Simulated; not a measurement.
# PdRh (R-3m): further runs, part 2 of 2

The steps go on from the part before.

### 5 Single point, PBEsol, 14.81 Å³/atom

Contents of input.yaml:

```yaml
crystal:
  lattice:
    - [1.3792149729, 0.7962901359, 4.4952460509]
    - [-1.3792149729, 0.7962901359, 4.4952460509]
    - [0.0, -1.5925802718, 4.4952460509]
  atoms:
    - { symbol: Pd, position: [0.0, 0.0, 0.0] }
    - { symbol: Rh, position: [0.5, 0.5, 0.5] }
kpoints:
  mp_grid: { grid: [11, 11, 11] }
scf:
  occupations: { method: fermi_dirac, width: 0.05 }
hamiltonian:
  xc: pbesol
  pseudopotentials: { kind: all_electron, lapw: { basis_error: 0.0005 } }
output:
  forces: true
  stress: true
  eigenvalues: true
```

The run is started by

```console
$ dft run input.yaml --threads 1 --pin off --max-ram 3072MiB --backend cpu --events-out ev --progress --plain --runs-dir out
```

It took 48 s on 1 thread of AMD EPYC 7R43 (Zen 3), shared host; peak memory 0.71 GiB.

It converged, with:

```yaml
Free_energy: -267363.4460 eV
Pressure: -11.7 GPa
Band_gap_on_the_k_mesh: none (metal or under the smearing width)
```

### 6 Single point, PBEsol, 15.11 Å³/atom (volume scaled by 1.02)

input.yaml, as its differences from that of step 5:

```diff
@@ -2,5 +2,5 @@
   lattice:
-    - [1.3792149729, 0.7962901359, 4.4952460509]
-    - [-1.3792149729, 0.7962901359, 4.4952460509]
-    - [0.0, -1.5925802718, 4.4952460509]
+    - [1.3883491131, 0.8015637342, 4.5250167599]
+    - [-1.3883491131, 0.8015637342, 4.5250167599]
+    - [0.0, -1.6031274684, 4.5250167599]
   atoms:
```

Potentials or basis: all-electron LAPW, scalar-relativistic.

The run is started by

```console
$ dft run input.yaml --threads 1 --pin off --max-ram 3072MiB --backend cpu --events-out ev --progress --plain --runs-dir out
```

Run time: 48 s. Hardware: 1 thread of AMD EPYC 7R43 (Zen 3), shared host; peak memory 0.71 GiB.

Results (log left out):

```yaml
Free_energy: -267363.3961 eV
Pressure: -15.2 GPa
Band_gap_on_the_k_mesh: none (metal or under the smearing width)
```

### 7 Single point, PBEsol, 15.40 Å³/atom (volume scaled by 1.04)

input.yaml, as its differences from that of step 6:

```diff
@@ -2,5 +2,5 @@
   lattice:
-    - [1.3883491131, 0.8015637342, 4.5250167599]
-    - [-1.3883491131, 0.8015637342, 4.5250167599]
-    - [0.0, -1.6031274684, 4.5250167599]
+    - [1.3973646197, 0.8067688394, 4.554400809]
+    - [-1.3973646197, 0.8067688394, 4.554400809]
+    - [0.0, -1.6135376787, 4.554400809]
   atoms:
```

The run is started by

```console
$ dft run input.yaml --threads 1 --pin off --max-ram 3072MiB --backend cpu --events-out ev --progress --plain --runs-dir out
```

Wall time 49 s (1 thread of AMD EPYC 7R43 (Zen 3), shared host); peak memory 0.7 GiB.

The run converged. Its results:

| Item | Value |
| --- | --- |
| Free energy | -267363.3345 eV |
| Pressure | -18.1 GPa |
| Band gap on the k mesh | none (metal or under the smearing width) |

### 8 Single point, PBEsol, 15.70 Å³/atom (volume scaled by 1.06)

input.yaml, as its differences from that of step 7:

```diff
@@ -2,5 +2,5 @@
   lattice:
-    - [1.3973646197, 0.8067688394, 4.554400809]
-    - [-1.3973646197, 0.8067688394, 4.554400809]
-    - [0.0, -1.6135376787, 4.554400809]
+    - [1.4062652712, 0.8119076329, 4.5834105134]
+    - [-1.4062652712, 0.8119076329, 4.5834105134]
+    - [0.0, -1.6238152659, 4.5834105134]
   atoms:
```

The run is started by

```console
$ dft run input.yaml --threads 1 --pin off --max-ram 3072MiB --backend cpu --events-out ev --progress --plain --runs-dir out
```

Run time: 45 s. Hardware: 1 thread of AMD EPYC 7R43 (Zen 3), shared host; peak memory 0.7 GiB.

Results (log left out):

```
Free energy            : -267363.2625 eV
Pressure               : -20.7 GPa
Band gap on the k mesh : none (metal or under the smearing width)
```

### 9 Single point, LDA, 13.92 Å³/atom (volume scaled by 0.94)

Contents of input.yaml:

```yaml
crystal:
  lattice:
    - [1.3510598284, 0.7800347556, 4.4034805867]
    - [-1.3510598284, 0.7800347556, 4.4034805867]
    - [0.0, -1.5600695113, 4.4034805867]
  atoms:
    - { symbol: Pd, position: [0.0, 0.0, 0.0] }
    - { symbol: Rh, position: [0.5, 0.5, 0.5] }
kpoints:
  mp_grid: { grid: [11, 11, 11] }
scf:
  occupations: { method: fermi_dirac, width: 0.05 }
hamiltonian:
  xc: lda
  pseudopotentials: { kind: all_electron, lapw: { basis_error: 0.001 } }
output:
  forces: true
  stress: true
  eigenvalues: true
```

Potentials or basis: all-electron LAPW, scalar-relativistic.

The run is started by

```console
$ dft run input.yaml --threads 1 --pin off --max-ram 3072MiB --backend cpu --events-out ev --progress --plain --runs-dir out
```

Run time: 22 s. Hardware: 1 thread of AMD EPYC 9R45 (Zen 5), shared host; peak memory 0.67 GiB.

It converged, with:

```yaml
Free_energy: -267241.5933 eV
Pressure: -4.4 GPa
Band_gap_on_the_k_mesh: none (metal or under the smearing width)
```

### 10 Single point, LDA, 14.22 Å³/atom (volume scaled by 0.96)

input.yaml, as its differences from that of step 9:

```diff
@@ -2,5 +2,5 @@
   lattice:
-    - [1.3510598284, 0.7800347556, 4.4034805867]
-    - [-1.3510598284, 0.7800347556, 4.4034805867]
-    - [0.0, -1.5600695113, 4.4034805867]
+    - [1.3605746477, 0.7855281391, 4.4344920351]
+    - [-1.3605746477, 0.7855281391, 4.4344920351]
+    - [0.0, -1.5710562783, 4.4344920351]
   atoms:
```

The run is started by

```console
$ dft run input.yaml --threads 1 --pin off --max-ram 3072MiB --backend cpu --events-out ev --progress --plain --runs-dir out
```

Wall time 22 s (1 thread of AMD EPYC 9R45 (Zen 5), shared host); peak memory 0.67 GiB.

Results (log left out):

| Quantity | Value |
| --- | --- |
| Free energy | -267241.5678 eV |
| Pressure | -9.3 GPa |
| Band gap on the k mesh | none (metal or under the smearing width) |

### 11 Single point, LDA, 14.51 Å³/atom (volume scaled by 0.98)

input.yaml, as its differences from that of step 10:

```diff
@@ -2,5 +2,5 @@
   lattice:
-    - [1.3605746477, 0.7855281391, 4.4344920351]
-    - [-1.3605746477, 0.7855281391, 4.4344920351]
-    - [0.0, -1.5710562783, 4.4344920351]
+    - [1.3699582177, 0.7909457458, 4.4650757053]
+    - [-1.3699582177, 0.7909457458, 4.4650757053]
+    - [0.0, -1.5818914915, 4.4650757053]
   atoms:
```

The run is started by

```console
$ dft run input.yaml --threads 1 --pin off --max-ram 3072MiB --backend cpu --events-out ev --progress --plain --runs-dir out
```

It took 22 s on 1 thread of AMD EPYC 9R45 (Zen 5), shared host; peak memory 0.67 GiB.

The run converged. Its results:

```yaml
Free_energy: -267241.5254 eV
Pressure: -13.6 GPa
Band_gap_on_the_k_mesh: none (metal or under the smearing width)
```

### 12 Single point, LDA, 14.81 Å³/atom

input.yaml, as its differences from that of step 11:

```diff
@@ -2,5 +2,5 @@
   lattice:
-    - [1.3699582177, 0.7909457458, 4.4650757053]
-    - [-1.3699582177, 0.7909457458, 4.4650757053]
-    - [0.0, -1.5818914915, 4.4650757053]
+    - [1.3792149729, 0.7962901359, 4.4952460509]
+    - [-1.3792149729, 0.7962901359, 4.4952460509]
+    - [0.0, -1.5925802718, 4.4952460509]
   atoms:
```

Potentials or basis: all-electron LAPW, scalar-relativistic.

The run is started by

```console
$ dft run input.yaml --threads 1 --pin off --max-ram 3072MiB --backend cpu --events-out ev --progress --plain --runs-dir out
```

It took 22 s on 1 thread of AMD EPYC 9R45 (Zen 5), shared host; peak memory 0.66 GiB.

It converged, with:

```
Free energy            : -267241.4682 eV
Pressure               : -17.3 GPa
Band gap on the k mesh : none (metal or under the smearing width)
```

### 13 Single point, LDA, 15.11 Å³/atom (volume scaled by 1.02)

input.yaml, as its differences from that of step 12:

```diff
@@ -2,5 +2,5 @@
   lattice:
-    - [1.3792149729, 0.7962901359, 4.4952460509]
-    - [-1.3792149729, 0.7962901359, 4.4952460509]
-    - [0.0, -1.5925802718, 4.4952460509]
+    - [1.3883491131, 0.8015637342, 4.5250167599]
+    - [-1.3883491131, 0.8015637342, 4.5250167599]
+    - [0.0, -1.6031274684, 4.5250167599]
   atoms:
```

The run is started by

```console
$ dft run input.yaml --threads 1 --pin off --max-ram 3072MiB --backend cpu --events-out ev --progress --plain --runs-dir out
```

Wall time 22 s (1 thread of AMD EPYC 9R45 (Zen 5), shared host); peak memory 0.67 GiB.

Results (log left out):

```
Free energy            : -267241.3981 eV
Pressure               : -20.5 GPa
Band gap on the k mesh : none (metal or under the smearing width)
```

### 14 Single point, LDA, 15.40 Å³/atom (volume scaled by 1.04)

input.yaml, as its differences from that of step 13:

```diff
@@ -2,5 +2,5 @@
   lattice:
-    - [1.3883491131, 0.8015637342, 4.5250167599]
-    - [-1.3883491131, 0.8015637342, 4.5250167599]
-    - [0.0, -1.6031274684, 4.5250167599]
+    - [1.3973646197, 0.8067688394, 4.554400809]
+    - [-1.3973646197, 0.8067688394, 4.554400809]
+    - [0.0, -1.6135376787, 4.554400809]
   atoms:
```

The run is started by

```console
$ dft run input.yaml --threads 1 --pin off --max-ram 3072MiB --backend cpu --events-out ev --progress --plain --runs-dir out
```

Wall time 24 s (1 thread of AMD EPYC 9R45 (Zen 5), shared host); peak memory 0.67 GiB.

Results (log left out):

- Free energy: -267241.3168 eV
- Pressure: -23.3 GPa
- Band gap on the k mesh: none (metal or under the smearing width)

### 15 Single point, LDA, 15.70 Å³/atom (volume scaled by 1.06)

input.yaml, as its differences from that of step 14:

```diff
@@ -2,5 +2,5 @@
   lattice:
-    - [1.3973646197, 0.8067688394, 4.554400809]
-    - [-1.3973646197, 0.8067688394, 4.554400809]
-    - [0.0, -1.6135376787, 4.554400809]
+    - [1.4062652712, 0.8119076329, 4.5834105134]
+    - [-1.4062652712, 0.8119076329, 4.5834105134]
+    - [0.0, -1.6238152659, 4.5834105134]
   atoms:
```

Potentials or basis: all-electron LAPW, scalar-relativistic.

The run is started by

```console
$ dft run input.yaml --threads 1 --pin off --max-ram 3072MiB --backend cpu --events-out ev --progress --plain --runs-dir out
```

It took 25 s on 1 thread of AMD EPYC 9R45 (Zen 5), shared host; peak memory 0.64 GiB.

The run converged. Its results:

```yaml
Free_energy: -267241.2259 eV
Pressure: -25.8 GPa
Band_gap_on_the_k_mesh: none (metal or under the smearing width)
```

### 16 Equation of state, LDA

No new run: the results of the series are fitted here.

Results:

```
Equilibrium volume                        : 13.69 Å³/atom (rough: see the caveat)
Bulk modulus at fixed shape and positions : 271 GPa (rough)
```

Energy against volume, from the lowest point:
```
volume (Å³/atom)  energy (meV/atom)
          13.922               0.00
          14.218              12.73
          14.515              33.94
          14.811              62.55
          15.107              97.59
          15.403             138.23
          15.699             183.70
```

Caveat: the minimum lies near or beyond the end of the volumes run; the cell was scaled at fixed shape and fractional positions, which overstates the stiffness of a crystal with free parameters, most of all of layers and chains.

### 17 For comparison

An earlier run on the cell as given: functional PBEsol; potentials or basis all-electron LAPW, scalar-relativistic; cutoff 265 eV (chosen from the basis error); basis error allowed 0.001 eV/atom; k mesh 11 × 11 × 11; occupations fermi-dirac, width 0.05 eV; no spin polarisation.

* Pressure: -11.7 GPa
* Band gap on the k mesh: none (metal or under the smearing width)
